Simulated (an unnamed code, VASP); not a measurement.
# HfB: VASP beside the unnamed code

The input INCAR:

```
SYSTEM = HfB
  PREC = Accurate
  ENCUT = 520
  EDIFF = 1E-6
  ISMEAR = -1
  SIGMA = 0.1
  LREAL = .FALSE.
  LASPH = .TRUE.
  NELM = 100
  ALGO = Normal
  ISIF = 2
  LWAVE = .FALSE.
  LCHARG = .FALSE.
  GGA = PE
  NBANDS = 14
```

The input KPOINTS:

```
regular mesh
0
G
  6 6 6
  0 0 0
```

POSCAR

```
HfB
1.0
    0.0000000000      2.3100000000      2.3100000000
    2.3100000000      0.0000000000      2.3100000000
    2.3100000000      2.3100000000      0.0000000000
Hf B
1 1
Direct
    0.5000000000      0.5000000000      0.5050000000
    0.0000000000      0.0000000000      0.0000000000
```

Input for the unnamed code:

```yaml
crystal:
  lattice:
    - [0.0, 2.31, 2.31]
    - [2.31, 0.0, 2.31]
    - [2.31, 2.31, 0.0]
  atoms:
    - { symbol: Hf, position: [0.5, 0.5, 0.505] }
    - { symbol: B, position: [0.0, 0.0, 0.0] }
kpoints:
  mp_grid:
    grid: [6, 6, 6]
hamiltonian:
  xc: pbe
  pseudopotentials:
    kind: paw
scf:
  convergence:
    dr2_threshold: 1.0e-08
  occupations:
    method: fermi_dirac
    width: 0.1
output:
  forces: true
```

Alike in both runs: task single point; functional PBE; k mesh 6 × 6 × 6; occupations fermi-dirac, width 0.1 eV; no spin polarisation.

```csv
,VASP,unnamed code
version,VASP 6.6.1,unnamed code
potentials or method,"VASP PAW PBE potentials, release 64 (Hf_pv, B)","plane waves, PAW"
plane-wave cutoff (eV),520,420
valence electrons in the cell,13,29
```

```csv
,VASP,unnamed code,unnamed code less VASP
gap on the k mesh at the Fermi level (eV),none,none,-
rms of the force components (eV/Å),0.113,0.114,+0.0002
```

Atom by atom the forces differ by 0.000 eV/Å (rms over components). A gap of «none» marks a metal or a gap that the smearing closes. With one functional, cell and mesh, what is left measures potentials, basis and numerics. The two sets of potentials don't hold the same shells in valence.

Caveats: the k mesh is coarse (spacing up to 0.39 Å⁻¹), so the values aren't converged. Spin-orbit coupling is left out, which matters for the levels of Hf.
